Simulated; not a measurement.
**Yb3PbO, a database entry at a rescaled volume**

```
Pb O Yb
1.0
     4.80487    0.00000    4.80487
     0.00000    4.80487    0.00000
     4.80487    0.00000   -4.80487
Pb O Yb
2 2 6
Direct
  0.00000 0.00000 0.00000
  0.50000 0.00000 0.50000
  0.00000 0.50000 0.50000
  0.50000 0.50000 0.00000
  0.25000 0.50000 0.75000
  0.75000 0.50000 0.25000
  0.00000 0.00000 0.50000
  0.50000 0.00000 0.00000
  0.25000 0.50000 0.25000
  0.75000 0.50000 0.75000
```

Single point with PBE, with U_eff = 3.88 eV on Yb f (all-electron-ortho-atomic projectors), collinear spin. Cutoff 420 eV, PAW datasets, 4×5×4 Γ-centred k mesh, fermi-dirac filling (width 0.1 eV).

The state carries no moments; the state need not be the lowest.

(1) What happens at the Fermi level?

(2) Which element gives electrons and which takes them?

(3) Is the cell too large or too small?

(4) What do density and ELF say about some of the short contacts?

Origin: a database entry at a rescaled volume. Caveats: the input typed no starting moments.

## Answers

(1) It is a metal, with about 0.25 states/eV a cell as the mean within 0.25 eV of the Fermi level, mostly Yb d (58 %), Pb p (22 %) and Yb f (14 %).

(2) Bader charges in e: Yb +1.15, Pb -1.97, O -1.46. In the mean Yb gives up most and Pb takes most.

(3) The pressure is 3.4 GPa (compression positive), so with the atoms held at these fractions the cell would first expand.

(4) O–Yb at 2.40 Å: least valence density 0.32 e/Å³ and ELF 0.10 there. Pb–Yb at 3.40 Å: least valence density 0.13 e/Å³ and ELF 0.17 there. These are pseudo-fields; inside the PAW spheres they differ from the all-electron ones.

The run behind this (10 atoms in its input) took 57 s of wall time on 2 threads (processor not recorded). Command: `dft run input.yaml --threads 2 --pin off --max-ram 5120MiB --backend cpu --events-out ev --progress --plain --runs-dir out`. The program was a development build.
